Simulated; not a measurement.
Space group Fd-3m:1 (No. 227). a = 7.233 Å, b = 7.233 Å, c = 7.233 Å, α = 90.00°, β = 90.00°, γ = 90.00°
| atom | site | symmetry | x | y | z |
| --- | --- | --- | --- | --- | --- |
| Hf | 8a | -43m | 0.5000 | 0.0000 | 0.5000 |
| Zn | 16d | .-3m | 0.1250 | 0.6250 | 0.1250 |

Equation of state of this HfZn₂ structure (not necessarily the ground state), with shape and atoms relaxed at each volume where symmetry leaves them free. It has no gap at any of these volumes. Method: DFT PBEsol, scalar-relativistic, plane waves, PAW.

Plane waves to 420 eV, a k mesh through Γ of 8×8×8 on the computed 6-atom cell and Gaussian smearing (0.10 eV); no spin polarisation.

| V (Å³/atom) | E − E(largest V) (meV/atom) | P (GPa) |
| --- | --- | --- |
| 14.821 | 4.78 | 8.80 |
| 15.294 | -13.98 | 4.05 |
| 15.767 | -19.81 | 0.00 |
| 16.240 | -14.60 | -3.45 |
| 16.713 | 0.00 | -6.38 |

Task: Fit a third-order Birch–Murnaghan equation to E(V).

Result: V0 = 15.77 Å³/atom, B0 = 124 GPa, B0' = 4.3.

Spin-orbit coupling is left out, which matters for the bands of heavy elements.

Wall times with 6 atoms in the input, where recorded: PBEsol single point (4 runs), 12 to 15 s each; PBEsol cell relaxation, 71 s. They ran on one thread of Arm Neoverse V1. The times give a sense of scale, and aren't a controlled comparison. The hosts were shared, so the times are rough. The program was a development build.
